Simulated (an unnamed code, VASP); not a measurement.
One calculation of RbH, two programs

```
Rb H
1.0
     0.00000    2.39287    2.39287
     2.39287    0.00000    2.39287
     2.39287    2.39287    0.00000
Rb H
1 1
Direct
  0.00000 0.00000 0.00000
  0.50000 0.50000 0.50000
```

Alike in both runs: task single point; functional PBE; k mesh 10 × 10 × 10; occupations gaussian, width 0.02 eV; no spin polarisation.

```csv
,VASP,unnamed code
version,VASP 6.6.1,unnamed code
potentials or method,"VASP PAW PBE potentials, release 64 (Rb_sv, H)","scalar-relativistic, plane waves, PAW"
plane-wave cutoff (eV),520,420
valence electrons in the cell,10,10
```

```tsv
	VASP	unnamed code	unnamed code less VASP
gap on the k mesh at the Fermi level (eV)	1.48	1.51	+0.031
least direct gap on the mesh (eV)	1.48	1.51	+0.031
```

The functional is the same, so the differences come from potentials, cutoffs and numerics.

 A k mesh can miss the band edges. Expect the measured gap to be larger: semilocal functionals such as PBE lack the derivative discontinuity.

How long it took:

|  | VASP | unnamed code |
| --- | --- | --- |
| wall time | not given | 0.88 s |
| run on | 1 core | 1 thread |
| processor | AMD EPYC 7R43 (Zen 3) | not recorded |
| launch command | `mpirun -np 1 vasp_std > vasp.out` | `dft run input.yaml --threads 1 --pin off --max-ram 1331MiB --backend cpu --events-out ev --progress --plain --runs-dir out` |

Each time is that of a single run on a shared host, so it is rough. A time includes anything else that the run computed. The unnamed code was a development build.
